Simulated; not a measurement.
**Notes on CrAs**

```
Cr As
1.0
     6.27965    0.00000    0.00000
     0.00000    5.79419    0.00000
     0.00000    0.00000    3.51830
Cr As
4 4
Cartesian
  1.1931 0.0579 0.8796
  5.0865 5.7362 2.6387
  4.3330 2.8392 2.6387
  1.9467 2.9550 0.8796
  3.6422 1.1588 0.8796
  2.6375 4.6354 2.6387
  0.5024 1.7383 2.6387
  5.7773 4.0559 0.8796
```

Single point with PBE, with U_eff = 5.26 eV on As p (all-electron-ortho-atomic projectors), no spin polarisation. Cutoff 420 eV, PAW datasets, 6×6×10 Γ-centred k mesh, fermi-dirac filling (width 0.1 eV).

How is the charge shared?

Bader charges in e: Cr +0.82, As -0.82. In the mean Cr gives up most and As takes most.

What does the stress say?

The pressure is -13.5 GPa (compression positive), so with the atoms held at these fractions the cell would first shrink. The principal stresses -14.3, -13.8, -12.5 GPa differ, so its shape would change too.

What do density and ELF say about some of the short contacts?

Cr–As at 2.47 Å: least valence density 0.40 e/Å³ and ELF 0.23 there. Both are smooth PAW fields, read partly inside the augmentation spheres.

What happens at the Fermi level?

It is a metal, with about 11 states/eV a cell as the mean within 0.25 eV of the Fermi level, mostly Cr d (93 %).

Which atom feels the largest force, and which way?

The largest is on Cr1 (and as large on other atoms): 0.24 eV/Å, components (-0.08, -0.22, 0.00). It makes 25° with the line to a nearest neighbour, As8 at 2.47 Å, pointing towards it.

Origin: a database entry at a rescaled volume. Caveats: no spin polarisation, so a magnetic state may lie lower; atoms or cell far from equilibrium.

Cost: the run behind this (8 atoms in its input) took 2.3 min on one thread (processor not recorded). The program was a development build.
